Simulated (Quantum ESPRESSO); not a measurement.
## AgAu: equation of state with r2SCAN

AgAu:

```
CELL_PARAMETERS angstrom
1.45759 0.84154 4.73064
-1.45759 0.84154 4.73064
0.00000 -1.68308 4.73064
ATOMIC_POSITIONS crystal
Au 0.50000 0.50000 0.50000
Ag 0.00000 0.00000 0.00000
```

The cell comes from a database or a generator and needn't be the stable form of this composition.

```yaml
Program: Quantum ESPRESSO 7.5
Task: equation of state
Functional: r2SCAN
Potentials_or_basis: SG15 PBE 1.2
Cutoff: 952 eV
Density_cutoff: 3810 eV
k_mesh: 4 × 4 × 4
Occupations: fermi-dirac, width 0.05 eV
Spin: no spin polarisation
Symmetry: off
Mixing_beta: 0.5
Most_SCF_iterations: 120
SCF_threshold: 1e-08 Ry
```

```json
{
  "Equilibrium volume": "17.53 Å³/atom",
  "Bulk modulus at fixed shape and positions": "127 GPa",
  "Pressure derivative of the bulk modulus": "6.3 (rough: it moves with the points fitted)"
}
```

Energy against volume, from the lowest point:
| volume (Å³/atom) | energy (meV/atom) |
| --- | --- |
| 16.364 | 36.25 |
| 16.712 | 16.87 |
| 17.060 | 5.11 |
| 17.408 | 0.00 |
| 17.756 | 0.73 |
| 18.104 | 6.48 |
| 18.453 | 16.43 |

All runs of the series together: 24 min on 2 threads of Arm Neoverse V1, on a shared host.

Caveat: the k mesh is coarse (spacing up to 0.63 Å⁻¹), so the values aren't converged; the potentials were made for another functional, which shifts forces and pressure; the cell was scaled at fixed shape and fractional positions, which overstates the stiffness of a crystal with free parameters, most of all of layers and chains. The run has no spin-orbit coupling, so splittings on Au are missing.
